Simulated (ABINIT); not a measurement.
# ZrSe2 (P-3m1) in ABINIT: further runs, part 2 of 2

ABINIT 10.8.3 (patched build). Earlier steps stand in the parts before.

## Step 4: Single point, PBE, 25.78 Å³/atom (shear strain of 0 %)

Contents of run.abi:

```
pp_dirpath "./"
pseudos "Zr.GGA_PBE-JTH.xml, Se.GGA_PBE-JTH.xml"

acell 3.798 3.798 6.192 Angstrom
rprim
     1.0000000000     0.0000000000     0.0000000000
    -0.5000000000     0.8660254038     0.0000000000
     0.0000000000     0.0000000000     1.0000000000
ntypat 2
znucl 40 34
natom 3
typat 1 2 2
xred
     0.0000000000     0.0000000000     0.0000000000
     0.6666666667     0.3333333333     0.7500000000
     0.3333333333     0.6666666667     0.2500000000

ecut 17.0
pawecutdg 34.0
pawxcdev 0

kptopt 1
ngkpt 8 8 5
nshiftk 1
shiftk 0.0 0.0 0.0

ixc 11

nband 16
occopt 3
tsmear 0.05 eV

nstep 100
tolvrs 1.0e-9

iomode 3
prtwf 0
prtden 0
prteig 0
prtebands 0
enunit 2
```

Potentials or basis: JTH PAW PBE v2.0.

On the command line:

```console
> abinit run.abi > log 2>&1
```

run.abo:

```text
.Version 10.8.3 of ABINIT
 Symmetries : space group P-3 m 1 (#164); Bravais hP (primitive hexag.)
================================================================================
 Values of the parameters that define the memory need of the present run
     intxc =       0    ionmov =       0      iscf =      17    lmnmax =      18
     lnmax =       6     mgfft =      45  mpssoang =       3    mqgrid =    3072
     natom =       3  nloc_mem =       2    nspden =       1   nspinor =       1
    nsppol =       1      nsym =      12    n1xccc =       1    ntypat =       2
    occopt =       3   xclevel =       2
       mpw =        1768          nfft =       40500          nkpt =          40
 PAW method is used; the additional fine FFT grid is defined by:
   mgfftf=        64    nfftf =    102400
================================================================================
================================================================================

--------------------------------------------------------------------------------
------------- Echo of variables that govern the present computation ------------
--------------------------------------------------------------------------------
 -outvars: echo values of preprocessed input variables --------
            acell      7.1771798262E+00  7.1771798262E+00  1.1701184172E+01 Bohr
              amu      9.12240000E+01  7.89600000E+01
             ecut      1.70000000E+01 Hartree
           enunit           2
              ixc          11
[... 234 lines left out ...]
total_energy_dc_eV  : -1.81815675072831E+03
...

--- !EnergyTermsWithPAWCore
iteration_state     : {dtset: 1, }
comment             : 'Components of total free energy, including PAW core contributions'
Total energy        : -8.45913196176369E+03
Total energy DC     : -8.45913196506902E+03
Total energy (eV)   : -2.30184707117275E+05
Total energy DC (eV): -2.30184707207217E+05
...

 Cartesian components of stress tensor (hartree/bohr^3)
  sigma(1 1)= -4.49302751E-05  sigma(3 2)=  0.00000000E+00
  sigma(2 2)= -4.49302754E-05  sigma(3 1)=  0.00000000E+00
  sigma(3 3)= -1.04625293E-04  sigma(2 1)=  0.00000000E+00

-Cartesian components of stress tensor (GPa)         [Pressure=  1.9073E+00 GPa]
- sigma(1 1)= -1.32189433E+00  sigma(3 2)=  0.00000000E+00
- sigma(2 2)= -1.32189434E+00  sigma(3 1)=  0.00000000E+00
- sigma(3 3)= -3.07818240E+00  sigma(2 1)=  0.00000000E+00

== END DATASET(S) ==============================================================
================================================================================

 -outvars: echo values of variables after computation  --------
            acell      7.1771798262E+00  7.1771798262E+00  1.1701184172E+01 Bohr
           etotal     -6.6816028198E+01
            fcart     -5.0022344679E-29 -2.8880414165E-29 -0.0000000000E+00
                      -2.0008937871E-28 -2.8880414165E-28 -5.4010235711E-03
                       2.5011172339E-28  3.1768455582E-28  5.4010235711E-03
            rprim      1.0000000000E+00  0.0000000000E+00  0.0000000000E+00
                      -5.0000000000E-01  8.6602540380E-01  0.0000000000E+00
                       0.0000000000E+00  0.0000000000E+00  1.0000000000E+00
           strten     -4.4930275123E-05 -4.4930275369E-05 -1.0462529304E-04
                       0.0000000000E+00  0.0000000000E+00  0.0000000000E+00
           xangst      0.0000000000E+00  0.0000000000E+00  0.0000000000E+00
                       1.8990000000E+00  1.0963881612E+00  4.6440000000E+00
                       3.8049734892E-17  2.1927763224E+00  1.5480000000E+00
             xred      0.0000000000E+00  0.0000000000E+00  0.0000000000E+00
                       6.6666666667E-01  3.3333333333E-01  7.5000000000E-01
                       3.3333333333E-01  6.6666666667E-01  2.5000000000E-01
 Calculation completed.
```

Results:

```
Free energy                                           : -1818.1568 eV
Pressure                                              : 1.9 GPa
Largest force                                         : 0.278 eV/Å
Band gap on the k mesh                                : 0.41 eV, indirect (least direct gap 1.06 eV)
Valence electrons inside the program's atomic spheres : Zr 8.93; Se 4.01
```

Caveat: an odd mesh through Γ misses points on the zone boundary, where band edges often lie; this functional lacks dispersion, which binds the layers, so the pressure and a relaxed spacing across them are unreliable.

## Step 5: Single point, PBE, 25.77 Å³/atom (shear strain of -4 %)

Changes to run.abi since step 4:

```diff
@@ -3,6 +3,6 @@
 
-acell 3.798 3.798 6.192 Angstrom
+acell 3.7987595241 3.863969952 6.192 Angstrom
 rprim
-     1.0000000000     0.0000000000     0.0000000000
-    -0.5000000000     0.8660254038     0.0000000000
+     0.9998000600    -0.0199960012     0.0000000000
+    -0.5084882424     0.8610689330     0.0000000000
      0.0000000000     0.0000000000     1.0000000000
@@ -16,2 +16,5 @@
      0.3333333333     0.6666666667     0.2500000000
+chkprim 0
+chksymtnons 0
+tolsym 1.0e-6
```

On the command line:

```console
> abinit run.abi > log 2>&1
```

Results (log left out):

| Item | Value |
| --- | --- |
| Free energy | -1818.1376 eV |
| Pressure | 2.0 GPa |
| Largest force | 0.325 eV/Å |
| Band gap on the k mesh | 0.33 eV, indirect (least direct gap 0.89 eV) |
| Valence electrons inside the program's atomic spheres | Zr 8.92; Se 4.00 |

Caveat: an odd mesh through Γ misses points on the zone boundary, where band edges often lie.

## Step 6: Comparison with measurements

Step 2. A measured gap of ZrSe2 is 1.2 eV (indirect; quoted in “Stress-Tuned Optical Transitions in Layered 1T-MX2 (M= Hf, Zr, Sn; X= S, Se) Crystals”, 2022, arxiv:2210.12074); the calculated 0.37 eV misses it by -0.83 eV. Spin-orbit coupling on Se, Zr is left out. The value is that of PBE, without temperature or zero-point motion. Semilocal functionals fall short of measured gaps as a rule.

Step 3. A measured gap of ZrSe2 is 1.2 eV (indirect; quoted in “Stress-Tuned Optical Transitions in Layered 1T-MX2 (M= Hf, Zr, Sn; X= S, Se) Crystals”, 2022, arxiv:2210.12074); the calculated 0.24 eV misses it by -0.96 eV. The value is that of PBE, without temperature or zero-point motion. Semilocal functionals fall short of measured gaps as a rule.
